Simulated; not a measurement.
# A series in volume scale on HgPd

Results calculated with an electronic-structure code, not measured. Periodic Kohn-Sham DFT of a crystal at fixed atoms, scaled to volume_scale times the given cell; pressure positive in compression, energy less spherical unpolarised free atoms, largest_vzz the field gradient of largest size among the nuclei.

The cell before it is scaled or strained (space group P4/mmm, No. 123):
```
CELL_PARAMETERS angstrom
3.03000 0.00000 0.00000
0.00000 3.03000 0.00000
0.00000 0.00000 3.69200
ATOMIC_POSITIONS crystal
Hg 0.00000 0.00000 0.00000
Pd 0.50000 0.50000 0.50000
```

Settings of every row: method frozen-core PAW; functional PBE; relativity scalar; k mesh 11x11x9; filling fermi-dirac; smearing width 0.05 eV; wave cutoff 420 eV; paw set soft_2.

Atom start moment: 0 on all atoms.

Limits: field gradient without spin-orbit coupling on heavy atoms; no gap: field gradients move with the k mesh; no spin-orbit coupling on heavy atoms.

```csv
row,volume scale,V (Å³/atom),pressure (GPa),largest V_zz (1e21 V/m^2)
1,0.96,16.27,15.65,-9.739
2,0.98,16.609,?,?
3,1,16.947,8.292,-9.433
4,1.02,17.287,5.259,-9.281
5,1.04,17.626,2.588,-9.145
```

Question: what pressure should row 2 give?

Worked fit of pressure. Take u = (V_r/V)^(2/3) − 1 with V_r = 17.117 Å³ an atom, which is twice the finite (Eulerian) strain; such expansions in the strain, on which the Birch-Murnaghan equation of state is built, carry the rest volume and the bulk modulus. The shown rows have u = 0.03441, 0.00668, -0.00657, -0.01935. Least squares give pressure = 6.7241 + 230.049 × u + 851.97 × u² GPa; a straight line predicts inner rows, each left out in turn, worse (root mean square 0.38 against 0.019 GPa). The rows lie off it by 0.001, -0.007, 0.010, -0.004 (root mean square 0.0064 GPa). The withheld row has u = 0.02029, so the fit gives 6.7241 + 230.049 × (0.02029) + 851.97 × (0.02029)² = 11.743 GPa.

The calculation gave 11.738 GPa. The fit lies 0.005 GPa (0.038 % of the column's range) above it; its largest miss of a shown row is 0.010 GPa.

The other values of row 2: largest V_zz -9.572 1e21 V/m^2.

Run times: 5 timed runs behind this (inputs of 2 atoms) took 5.3 to 16 s of wall time each (median 5.9 s), on one thread (processor not recorded). Launch command: `dft run input.yaml --threads 1 --pin off --max-ram 2048MiB --backend cpu --events-out ev --progress --plain --runs-dir out`. The program was a development build.
